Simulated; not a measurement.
# A point defect in CsCl: Fe on a Cs site, part 2 of 4

What does an Fe on a Cs site cost in CsCl, and how do its neighbours move? It is set in a cell of 32 host atoms, in the charges +1, 0, -1.

DFT PBE, scalar-relativistic, plane waves, PAW.

### Step 10. The log goes on: Fe on a Cs site (a), charge +1, atoms relaxed at the host's cell

The log, continued:

```text
[... 4 lines left out ...]
--- Relaxed structure (5 steps of the walk, 5 accepted, 0 SCFs on fresh bases) ---
  F+E_penalty+E_count = -106873.93579332 eV   max|allowed force component| = 6.559e-4 eV/Å
  atoms:
    - { symbol: Fe, position: [0.0, 0.0, 0.9999999999999999] }
    - { symbol: Cs, position: [0.0, 0.0, 0.49999999999999994] }
    - { symbol: Cs, position: [0.0, 0.49999999999999994, 0.0] }
    - { symbol: Cs, position: [0.0, 0.49999999999999994, 0.49999999999999994] }
    - { symbol: Cs, position: [0.24999999999999997, 0.24999999999999997, 0.24999999999999997] }
    - { symbol: Cs, position: [0.5000000000000001, 0.9999999999999999, 0.9999999999999999] }
    - { symbol: Cs, position: [0.24662990761342268, 0.24662990761342268, 0.7533700923865772] }
    - { symbol: Cs, position: [0.4999999999999999, 0.0, 0.49999999999999994] }
    - { symbol: Cs, position: [0.24662990761342268, 0.7533700923865772, 0.24662990761342268] }
    - { symbol: Cs, position: [0.4999999999999999, 0.49999999999999994, 0.0] }
    - { symbol: Cs, position: [0.24662990761342274, 0.7533700923865772, 0.7533700923865772] }
    - { symbol: Cs, position: [0.49999999999999994, 0.49999999999999994, 0.49999999999999994] }
    - { symbol: Cs, position: [0.7533700923865772, 0.2466299076134227, 0.2466299076134227] }
    - { symbol: Cs, position: [0.7533700923865772, 0.24662990761342274, 0.7533700923865772] }
    - { symbol: Cs, position: [0.7533700923865772, 0.7533700923865772, 0.24662990761342274] }
    - { symbol: Cs, position: [0.75, 0.75, 0.75] }
    - { symbol: Cl, position: [0.3131151900609823, 0.8956282699796725, 0.8956282699796725] }
    - { symbol: Cl, position: [0.3695123284011653, 0.891463014796504, 0.3695123284011653] }
    - { symbol: Cl, position: [0.3695123284011653, 0.3695123284011653, 0.891463014796504] }
    - { symbol: Cl, position: [0.3695123284011653, 0.3695123284011653, 0.3695123284011653] }
    - { symbol: Cl, position: [0.6868848099390177, 0.10437173002032746, 0.10437173002032746] }
    - { symbol: Cl, position: [0.8956282699796725, 0.8956282699796725, 0.8956282699796725] }
    - { symbol: Cl, position: [0.6304876715988347, 0.10853698520349597, 0.6304876715988347] }
    - { symbol: Cl, position: [0.8956282699796726, 0.8956282699796725, 0.3131151900609823] }
    - { symbol: Cl, position: [0.6304876715988347, 0.6304876715988347, 0.10853698520349597] }
    - { symbol: Cl, position: [0.8956282699796726, 0.3131151900609823, 0.8956282699796725] }
    - { symbol: Cl, position: [0.6304876715988347, 0.6304876715988347, 0.6304876715988347] }
    - { symbol: Cl, position: [0.891463014796504, 0.3695123284011653, 0.3695123284011653] }
    - { symbol: Cl, position: [0.10437173002032746, 0.10437173002032746, 0.10437173002032746] }
    - { symbol: Cl, position: [0.10437173002032746, 0.10437173002032746, 0.6868848099390177] }
    - { symbol: Cl, position: [0.10437173002032746, 0.6868848099390177, 0.10437173002032746] }
    - { symbol: Cl, position: [0.10853698520349597, 0.6304876715988347, 0.6304876715988347] }
--- Löwdin populations: 32 sites ---
  site symbol       q [e]    m [muB]
     0     Fe     14.8293     3.7202
     1     Cs      8.1853     0.0002
     2     Cs      8.1853     0.0002
     3     Cs      8.1853     0.0002
     4     Cs      8.1797     0.0013
     5     Cs      8.1853     0.0002
     6     Cs      8.2052     0.0002
     7     Cs      8.1853     0.0002
     8     Cs      8.2052     0.0002
     9     Cs      8.1853     0.0002
    10     Cs      8.2052     0.0002
    11     Cs      8.1826     0.0000
    12     Cs      8.2052     0.0002
    13     Cs      8.2052     0.0002
    14     Cs      8.2052     0.0002
    15     Cs      8.1797     0.0013
    16     Cl      7.6606     0.0333
    17     Cl      7.7218     0.0003
    18     Cl      7.7218     0.0003
    19     Cl      7.7218     0.0003
    20     Cl      7.6606     0.0333
    21     Cl      7.6606     0.0333
    22     Cl      7.7218     0.0003
    23     Cl      7.6606     0.0333
    24     Cl      7.7218     0.0003
    25     Cl      7.6606     0.0333
    26     Cl      7.7218     0.0003
    27     Cl      7.7218     0.0003
    28     Cl      7.6606     0.0333
    29     Cl      7.6606     0.0333
    30     Cl      7.6606     0.0333
    31     Cl      7.7218     0.0003
  spilling = 0.004684 (of n_electrons = 262.000000)
```

Run time: 3 min. Hardware: 4 threads of Arm Neoverse V2, shared host; peak memory 4.1 GiB.

The steps of the relaxation:

| step | energy from step 1 (eV/cell) | largest force component (eV/Å) |
| --- | --- | --- |
| 1 | 0.0000 | 0.2547 |
| 2 | -0.4828 | 0.1871 |
| 3 | -0.7888 | 0.0546 |
| 4 | -0.8078 | 0.0368 |
| 5 | -0.8099 | 0.0007 |

Step 1 is the start.

The largest move, 0.35 Å, is shared by several atoms, Cl22 among them.

Total moment 4.00 μB. The largest moments inside atomic spheres (μB): Fe1 (3.69).

For the maps the cell is shifted so that the defect's site lies at its middle.

Density in a lattice plane of the grid's cell (edges 11.89 and 11.89 Å, at 0.500 of the third edge), which holds Fe and Cs.

Ten even steps from '0' (-0.07 e/Å³) to '9' (35.91 e/Å³):
```
000000000000000000000000
000000000000000000000000
000000000000000000000000
000000000000000000000000
000000000000000000000000
000000000000000000000000
000000000000000000000000
000000000000000000000000
000000000001100000000000
000000000002920000000000
000000000000110000000000
000000000000000000000000
000000000000000000000000
000000000000000000000000
000000000000000000000000
000000000000000000000000
000000000000000000000000
000000000000000000000000
000000000000000000000000
000000000000000000000000
```
Columns run along the first of these edges and rows up along the second, over one cell in 24 and 20 even steps from the bottom left corner. Atoms in the plane (fractional): Fe at (0.50, 0.50), Cs at (0.50, 0.00), Cs at (1.00, 0.50), Cs at (1.00, 0.00).

ELF in the same plane.

Ten even steps from ' ' (0.01) to '@' (0.90):
```
##**@@%%            ##@@##**@@##  ..====..  **@@
@@@@@@##    ::==--    ++@@@@@@##  ..**%%##==  ==
  --==..    ==##%%##::    --==::  ..**%%@@%%==  
            ::##@@@@##..            ==##%%%%##--
    ..====::  --%%@@%%--  ::====..    --**##**--
    ::**%%%%==  ..****::  --##%%##--            
      ++%%@@%%++    ....  ::%%@@@@##::    ..::::
@@++  ..**%%%%##--        ..++%%%%%%==  ..##@@@@
##@@##    --====::  ::++++..  ::====::    %%@@**
  ==@@++            ..**@@**..            ++@@==
##**@@%%    ::====::  ..++++::  ::====--    ##@@
@@@@@@##..  ==%%%%%%++..        --##%%%%**..  ++
  ::::..    ::##@@@@%%::  ....    ++%%@@%%++    
              --##%%##--  ::****..  ==%%%%**::  
  --**##**--    ..====::  --%%@@%%--  ::====..  
  --##%%%%##==            ..##@@@@##::          
    ==%%@@%%**..  ::==--    ::##%%##==    ..==--
@@==  ==##%%**..  ##@@@@@@++    --==::    ##@@@@
##@@**  ..====..  ##@@**##@@##            %%@@**
  ==@@++          ++@@==  ==@@++          ++@@==
```
Columns run along the first of these edges and rows up along the second, over one cell in 24 and 20 even steps from the bottom left corner. Atoms in the plane (fractional): Fe at (0.50, 0.50), Cs at (0.50, 0.00), Cs at (1.00, 0.50), Cs at (1.00, 0.00).

Both are smooth fields of the valence electrons: close to the nuclei they are not physical.

Spin density (up less down) in a lattice plane of the grid's cell (edges 11.89 and 11.89 Å, at 0.500 of the third edge), which holds Fe and Cs.

Values in e/Å³, 12 rows by 12 columns:
```
0.00 0.00 0.00 0.00 0.00 0.00 0.00 0.00 0.00 0.00 0.00 0.00
0.00 0.00 0.00 0.00 0.00 0.00 0.00 0.00 0.00 0.00 0.00 0.00
0.00 0.00 0.00 0.00 0.00 0.00 0.00 0.00 0.00 0.00 0.00 0.00
0.00 0.00 0.00 0.00 0.00 0.00 0.00 0.00 0.00 0.00 0.00 0.00
0.00 0.00 0.00 0.00 0.00 0.12 0.12 0.00 0.00 0.00 0.00 0.00
0.00 0.00 0.00 0.00 0.00 0.12 9.05 0.12 0.00 0.00 0.00 0.00
0.00 0.00 0.00 0.00 0.00 0.00 0.12 0.12 0.00 0.00 0.00 0.00
0.00 0.00 0.00 0.00 0.00 0.00 0.00 0.00 0.00 0.00 0.00 0.00
0.00 0.00 0.00 0.00 0.00 0.00 0.00 0.00 0.00 0.00 0.00 0.00
0.00 0.00 0.00 0.00 0.00 0.00 0.00 0.00 0.00 0.00 0.00 0.00
0.00 0.00 0.00 0.00 0.00 0.00 0.00 0.00 0.00 0.00 0.00 0.00
0.00 0.00 0.00 0.00 0.00 0.00 0.00 0.00 0.00 0.00 0.00 0.00
```
Columns run along the first of these edges and rows up along the second, over one cell in 12 and 12 even steps from the bottom left corner. Atoms in the plane (fractional): Fe at (0.50, 0.50), Cs at (0.50, 0.00), Cs at (1.00, 0.50), Cs at (1.00, 0.00).

Maxima of ELF outside the ion cores: 0.88 in the shell around Cl, 0.8 Å from Cl.

### Step 11. Charge +1, second spin start

From the relaxed positions the run starts again with a total moment of 2 μB; the lower of the two states is kept.

Contents of input.yaml:

```yaml
crystal:
  lattice:
    - [8.4058578494, 8.4058578494, 0.0]
    - [8.4058578494, 0.0, -8.4058578494]
    - [0.0, 8.4058578494, -8.4058578494]
  atoms:
    - { symbol: Fe, position: [0.0, 0.0, 1.0], spin: 2.0 }
    - { symbol: Cs, position: [0.0, 0.0, 0.5] }
    - { symbol: Cs, position: [0.0, 0.5, 0.0] }
    - { symbol: Cs, position: [0.0, 0.5, 0.5] }
    - { symbol: Cs, position: [0.25, 0.25, 0.25] }
    - { symbol: Cs, position: [0.5, 1.0, 1.0] }
    - { symbol: Cs, position: [0.2466299076, 0.2466299076, 0.7533700924] }
    - { symbol: Cs, position: [0.5, 0.0, 0.5] }
    - { symbol: Cs, position: [0.2466299076, 0.7533700924, 0.2466299076] }
    - { symbol: Cs, position: [0.5, 0.5, 0.0] }
    - { symbol: Cs, position: [0.2466299076, 0.7533700924, 0.7533700924] }
    - { symbol: Cs, position: [0.5, 0.5, 0.5] }
    - { symbol: Cs, position: [0.7533700924, 0.2466299076, 0.2466299076] }
    - { symbol: Cs, position: [0.7533700924, 0.2466299076, 0.7533700924] }
    - { symbol: Cs, position: [0.7533700924, 0.7533700924, 0.2466299076] }
    - { symbol: Cs, position: [0.75, 0.75, 0.75] }
    - { symbol: Cl, position: [0.3131151901, 0.89562827, 0.89562827] }
    - { symbol: Cl, position: [0.3695123284, 0.8914630148, 0.3695123284] }
    - { symbol: Cl, position: [0.3695123284, 0.3695123284, 0.8914630148] }
    - { symbol: Cl, position: [0.3695123284, 0.3695123284, 0.3695123284] }
    - { symbol: Cl, position: [0.6868848099, 0.10437173, 0.10437173] }
    - { symbol: Cl, position: [0.89562827, 0.89562827, 0.89562827] }
    - { symbol: Cl, position: [0.6304876716, 0.1085369852, 0.6304876716] }
    - { symbol: Cl, position: [0.89562827, 0.89562827, 0.3131151901] }
    - { symbol: Cl, position: [0.6304876716, 0.6304876716, 0.1085369852] }
    - { symbol: Cl, position: [0.89562827, 0.3131151901, 0.89562827] }
    - { symbol: Cl, position: [0.6304876716, 0.6304876716, 0.6304876716] }
    - { symbol: Cl, position: [0.8914630148, 0.3695123284, 0.3695123284] }
    - { symbol: Cl, position: [0.10437173, 0.10437173, 0.10437173] }
    - { symbol: Cl, position: [0.10437173, 0.10437173, 0.6868848099] }
    - { symbol: Cl, position: [0.10437173, 0.6868848099, 0.10437173] }
    - { symbol: Cl, position: [0.1085369852, 0.6304876716, 0.6304876716] }
  host:
    lattice:
      - [4.2029289247, 0.0, 0.0]
      - [0.0, 4.2029289247, 0.0]
      - [0.0, 0.0, 4.2029289247]
    atoms:
      - { symbol: Cs, position: [0.0, 0.0, 0.0] }
      - { symbol: Cl, position: [0.5, 0.5, 0.5] }
total_charge: 1
basis:
  ecutwfc: 420
  xc_grid: 2
kpoints:
  mp_grid: { grid: [2, 2, 2], shift: [0.0, 0.0, 0.0] }
hamiltonian:
  xc: pbe
scf:
  occupations: { method: gaussian, width: 0.01 }
output:
  forces: true
  stress: false
  eigenvalues: true
  populations: true
  charged_corrections:
    defect_position: [0.0, 0.0, 1.0]
    epsilon: [[10.1863, 0.0, 0.0], [0.0, 10.1863, 0.0], [0.0, 0.0, 10.1863]]
  write_density: true
  write_potential: true
  elf: true
  volumetric_format: npy
magnetization:
  spin_polarized: true
relax:
  adjacent_minimum: "off"
  f_tol: 0.025
  max_steps: 45
```

On the command line:

```
dft run input.yaml --threads 4 --pin off --max-ram 6144MiB --backend cpu --events-out ev --progress --plain --runs-dir out
```

The program printed (excerpt; [...] marks lines left out):

```text
Warning: RAYON_NUM_THREADS=4 ignored (pool sized by the plan → 4); use --threads N
[...]
[... 5 set-up lines as earlier in the session ...]
[...]
Crystal: 32 atoms, lattice volume = 1187.890 Å³
[...]
  atom   5  Cs    -0.00000000    -0.00000000    -0.00000000
  atom   6  Cs     0.00000000     0.00000000    -0.00000000
  atom   7  Cs    -0.00067091    -0.00000000     0.00000000
  atom   8  Cs     0.00000000    -0.00000000    -0.00000000
[...]
--- Charged-cell corrections in eV (Makov–Payne, q = +1.000 e, ε = 10.186) ---
  F (periodic)     = -106873.935793  (uncorrected; the corrections below are reported, never added to it)
[...]
  F Makov-Payne    = -106873.743032  (F + E_corr1; no measured alignment; for a localised charge, not one spread in a band: unchecked)
```

### Step 12. More of the same log: Fe on a Cs site (a), charge +1, atoms relaxed at the host's cell, started again with a moment of 2 muB

The log, continued:

```text
  no potential alignment in this run, which stands beside a crystal: run the host's input off dft write-host-input, and read the two finished runs by dft place-levels (neither reads a slab, a wire or a sheet, whose cell leaves a vacuum)
--- Band table (eV; the first three rows and the last of 6) ---
[... 4 lines left out ...]
--- Relaxed structure (2 steps of the walk, 2 accepted, 0 SCFs on fresh bases) ---
  F+E_penalty+E_count = -106873.93579333 eV   max|allowed force component| = 6.709e-4 eV/Å
  atoms:
    - { symbol: Fe, position: [0.0, 0.0, 0.9999999999999999] }
    - { symbol: Cs, position: [0.0, 0.0, 0.49999999999999994] }
    - { symbol: Cs, position: [0.0, 0.49999999999999994, 0.0] }
    - { symbol: Cs, position: [0.0, 0.49999999999999994, 0.49999999999999994] }
    - { symbol: Cs, position: [0.24999999999999997, 0.24999999999999997, 0.24999999999999997] }
    - { symbol: Cs, position: [0.5000000000000001, 0.9999999999999999, 0.9999999999999999] }
    - { symbol: Cs, position: [0.24662990759999998, 0.24662990759999998, 0.7533700924] }
    - { symbol: Cs, position: [0.4999999999999999, 0.0, 0.49999999999999994] }
    - { symbol: Cs, position: [0.24662990759999998, 0.7533700924, 0.24662990759999998] }
    - { symbol: Cs, position: [0.4999999999999999, 0.49999999999999994, 0.0] }
    - { symbol: Cs, position: [0.24662990759999992, 0.7533700924, 0.7533700924] }
    - { symbol: Cs, position: [0.49999999999999994, 0.49999999999999994, 0.49999999999999994] }
    - { symbol: Cs, position: [0.7533700923999999, 0.2466299076, 0.2466299076] }
    - { symbol: Cs, position: [0.7533700924, 0.24662990759999992, 0.7533700924] }
    - { symbol: Cs, position: [0.7533700924, 0.7533700924, 0.24662990759999992] }
    - { symbol: Cs, position: [0.75, 0.75, 0.75] }
    - { symbol: Cl, position: [0.313115190075, 0.895628269975, 0.895628269975] }
    - { symbol: Cl, position: [0.36951232840000003, 0.8914630148, 0.3695123284] }
    - { symbol: Cl, position: [0.36951232840000003, 0.3695123284, 0.8914630148] }
    - { symbol: Cl, position: [0.3695123284, 0.3695123284, 0.3695123284] }
    - { symbol: Cl, position: [0.686884809925, 0.10437173002499998, 0.10437173002499998] }
    - { symbol: Cl, position: [0.895628269975, 0.895628269975, 0.895628269975] }
    - { symbol: Cl, position: [0.6304876716000001, 0.10853698519999999, 0.6304876716] }
    - { symbol: Cl, position: [0.895628269975, 0.895628269975, 0.313115190075] }
    - { symbol: Cl, position: [0.6304876716000001, 0.6304876716, 0.10853698519999999] }
    - { symbol: Cl, position: [0.895628269975, 0.313115190075, 0.895628269975] }
    - { symbol: Cl, position: [0.6304876716, 0.6304876716, 0.6304876716] }
    - { symbol: Cl, position: [0.8914630148, 0.3695123284, 0.3695123284] }
    - { symbol: Cl, position: [0.10437173002499998, 0.10437173002499998, 0.10437173002499998] }
    - { symbol: Cl, position: [0.104371730025, 0.104371730025, 0.686884809925] }
    - { symbol: Cl, position: [0.104371730025, 0.686884809925, 0.104371730025] }
    - { symbol: Cl, position: [0.10853698519999999, 0.6304876716, 0.6304876716] }
--- Löwdin populations: 32 sites ---
  site symbol       q [e]    m [muB]
     0     Fe     14.8294     3.7202
     1     Cs      8.1853     0.0002
     2     Cs      8.1853     0.0002
     3     Cs      8.1853     0.0002
     4     Cs      8.1797     0.0013
     5     Cs      8.1853     0.0002
     6     Cs      8.2052     0.0002
     7     Cs      8.1853     0.0002
     8     Cs      8.2052     0.0002
     9     Cs      8.1853     0.0002
    10     Cs      8.2052     0.0002
    11     Cs      8.1826     0.0000
    12     Cs      8.2052     0.0002
    13     Cs      8.2052     0.0002
    14     Cs      8.2052     0.0002
    15     Cs      8.1797     0.0013
    16     Cl      7.6606     0.0333
    17     Cl      7.7218     0.0003
    18     Cl      7.7218     0.0003
    19     Cl      7.7218     0.0003
    20     Cl      7.6606     0.0333
    21     Cl      7.6606     0.0333
    22     Cl      7.7218     0.0003
    23     Cl      7.6606     0.0333
    24     Cl      7.7218     0.0003
    25     Cl      7.6606     0.0333
    26     Cl      7.7218     0.0003
    27     Cl      7.7218     0.0003
    28     Cl      7.6606     0.0333
    29     Cl      7.6606     0.0333
    30     Cl      7.6606     0.0333
    31     Cl      7.7218     0.0003
  spilling = 0.004684 (of n_electrons = 262.000000)
```

Run time: 66 s. Hardware: 4 threads of Arm Neoverse V2, shared host; peak memory 4.1 GiB.

The steps of the relaxation:

| step | energy from step 1 (eV/cell) | largest force component (eV/Å) |
| --- | --- | --- |
| 1 | 0.0000 | 0.0006 |
| 2 | 0.0000 | 0.0007 |

Step 1 is the start. Step 2 solves the same geometry again.

The cell's moment is 4.00 μB; within the atoms' spheres the largest parts sit on Fe1 (3.69).

For the maps the cell is shifted so that the defect's site lies at its middle.

Density in a lattice plane of the grid's cell (edges 11.89 and 11.89 Å, at 0.500 of the third edge), which holds Fe and Cs.

Ten even steps from '0' (-0.07 e/Å³) to '9' (35.91 e/Å³):
```
000000000000000000000000
000000000000000000000000
000000000000000000000000
000000000000000000000000
000000000000000000000000
000000000000000000000000
000000000000000000000000
000000000000000000000000
000000000001100000000000
000000000002920000000000
000000000000110000000000
000000000000000000000000
000000000000000000000000
000000000000000000000000
000000000000000000000000
000000000000000000000000
000000000000000000000000
000000000000000000000000
000000000000000000000000
000000000000000000000000
```
Columns run along the first of these edges and rows up along the second, over one cell in 24 and 20 even steps from the bottom left corner. Atoms in the plane (fractional): Fe at (0.50, 0.50), Cs at (0.50, 0.00), Cs at (1.00, 0.50), Cs at (1.00, 0.00).

ELF in the same plane.

Ten even steps from ' ' (0.01) to '@' (0.90):
```
##**@@%%            ##@@##**@@##  ..====..  **@@
@@@@@@##    ::==--    ++@@@@@@##  ..**%%##==  ==
  --==..    ==##%%##::    --==::  ..**%%@@%%==  
            ::##@@@@##..            ==##%%%%##--
    ..====::  --%%@@%%--  ::====..    --**##**--
    ::**%%%%==  ..****::  --##%%##--            
      ++%%@@%%++    ....  ::%%@@@@##::    ..::::
@@++  ..**%%%%##--        ..++%%%%%%==  ..##@@@@
##@@##    --====::  ::++++..  ::====::    %%@@**
  ==@@++            ..**@@**..            ++@@==
##**@@%%    ::====::  ..++++::  ::====--    ##@@
@@@@@@##..  ==%%%%%%++..        --##%%%%**..  ++
  ::::..    ::##@@@@%%::  ....    ++%%@@%%++    
              --##%%##--  ::****..  ==%%%%**::  
  --**##**--    ..====::  --%%@@%%--  ::====..  
  --##%%%%##==            ..##@@@@##::          
    ==%%@@%%**..  ::==--    ::##%%##==    ..==--
@@==  ==##%%**..  ##@@@@@@++    --==::    ##@@@@
##@@**  ..====..  ##@@**##@@##            %%@@**
  ==@@++          ++@@==  ==@@++          ++@@==
```
Columns run along the first of these edges and rows up along the second, over one cell in 24 and 20 even steps from the bottom left corner. Atoms in the plane (fractional): Fe at (0.50, 0.50), Cs at (0.50, 0.00), Cs at (1.00, 0.50), Cs at (1.00, 0.00).

Both are smooth fields of the valence electrons: close to the nuclei they are not physical.

Spin density (up less down) in a lattice plane of the grid's cell (edges 11.89 and 11.89 Å, at 0.500 of the third edge), which holds Fe and Cs.

Values in e/Å³, 12 rows by 12 columns:
```
0.00 0.00 0.00 0.00 0.00 0.00 0.00 0.00 0.00 0.00 0.00 0.00
0.00 0.00 0.00 0.00 0.00 0.00 0.00 0.00 0.00 0.00 0.00 0.00
0.00 0.00 0.00 0.00 0.00 0.00 0.00 0.00 0.00 0.00 0.00 0.00
0.00 0.00 0.00 0.00 0.00 0.00 0.00 0.00 0.00 0.00 0.00 0.00
0.00 0.00 0.00 0.00 0.00 0.12 0.12 0.00 0.00 0.00 0.00 0.00
0.00 0.00 0.00 0.00 0.00 0.12 9.05 0.12 0.00 0.00 0.00 0.00
0.00 0.00 0.00 0.00 0.00 0.00 0.12 0.12 0.00 0.00 0.00 0.00
0.00 0.00 0.00 0.00 0.00 0.00 0.00 0.00 0.00 0.00 0.00 0.00
0.00 0.00 0.00 0.00 0.00 0.00 0.00 0.00 0.00 0.00 0.00 0.00
0.00 0.00 0.00 0.00 0.00 0.00 0.00 0.00 0.00 0.00 0.00 0.00
0.00 0.00 0.00 0.00 0.00 0.00 0.00 0.00 0.00 0.00 0.00 0.00
0.00 0.00 0.00 0.00 0.00 0.00 0.00 0.00 0.00 0.00 0.00 0.00
```
Columns run along the first of these edges and rows up along the second, over one cell in 12 and 12 even steps from the bottom left corner. Atoms in the plane (fractional): Fe at (0.50, 0.50), Cs at (0.50, 0.00), Cs at (1.00, 0.50), Cs at (1.00, 0.00).

Outside the cores ELF peaks at 0.88 in the shell around Cl, 0.8 Å from Cl.

Both starts end within 3 meV of each other, with 4.00 and 4.00 μB.

(Part 2 of 4 ends here.)
